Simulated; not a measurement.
S vacancy in WS2

Method: DFT PBE, scalar-relativistic, plane waves, PAW. Run with 420 eV cutoff, 2×2×2 k-mesh, shifted by half a step, Gaussian smearing of 0.01 eV, collinear spin in charge +1, -1 alone.

Host crystal, relaxed:

```xyz
3
Lattice="1.5939 0.9202 7.4744 -1.5939 0.9202 7.4744 0.0000 -1.8404 7.4744" Properties=species:S:1:pos:R:3 pbc="T T T"
W     0.0000    0.0000    0.0152
S     0.0000    0.0000    9.0607
S     0.0000    0.0000    5.9186
```

Supercell of 39 atoms, rows in host cell vectors: 2 -2 -1; -2 -1 2; -1 2 -2. Atoms relax at the host's cell from a start displaced at random by 0.05 Å near the defect, so other minima may exist. The cell is small, so energies carry finite-size errors of tenths of an eV. The host's Kohn–Sham gap is 1.64 eV. Atoms are taken from and returned to the elements' standard states. Charged cells are corrected for image charges with the computed static dielectric tensor (mean 8.8) and aligned with the host's potential at far atoms (alignment terms reach 1.00 eV; the program doubts the alignment in some charges, where it is up to 1.00 eV). No band-filling term is added, and the Fermi level counts from the host's valence band top.

Spin-orbit coupling is left out, which matters for the bands and energies of heavy elements.

Defect: S vacancy set at (0.404, 0.404, 0.404) of the host cell. Before relaxation its nearest neighbours are 3 W at 2.42 Å.

| charge | E_f at the valence band top (eV) | over the neutral state (eV) | moment (μB) | largest move (Å) | atoms near the site |
| --- | --- | --- | --- | --- | --- |
| +2 | 3.96 | 1.13 | 0.00 | 0.12 | 3 W at 2.39 Å |
| +1 | 3.18 | 0.35 | 0.50 | 0.10 | 3 W at 2.40 Å |
| 0 | 2.84 | 0.00 | 0.00 | 0.09 | 3 W at 2.40 Å |
| -1 | 4.17 | 1.34 | 1.00 | 0.12 | 1 W at 2.37 Å, 1 W at 2.39 Å, 1 W at 2.48 Å |

Among the charges computed the stable one is 0 at the valence band top, changing to -1 at 1.34 eV. In charge +2, +1 the extra carrier would gain by moving to a band edge of the host, so it isn't bound in the gap. In charge +1 the cell has partly filled bands: a level of the defect may be part filled, the carrier may sit in the host's bands, or levels may cross between the k points, so transitions that involve it are doubtful. Other sites of the defect weren't tried. Fractional moments come from partly filled bands of the small cell.

Run times: 7 of the runs behind this needed 3.5 s to 3.4 min of wall time each (median 66 s), on 1 to 10 threads of Intel Xeon 6975P-C (Granite Rapids) or Intel Xeon Platinum 8259CL (Skylake/Cascade Lake), where recorded. Among them: PBE single point (39 atoms), 8.5 s on 4 threads; PBE relaxation (4 runs, 38 atoms), 66 s to 3.4 min each on 4 threads. Launch command of the longest: `dft run input.yaml --threads 4 --pin off --max-ram 10240MiB --backend cpu --events-out ev --progress --plain --runs-dir out`. Each time covers all that its run computed. Some machines were shared, and the program was a development build.
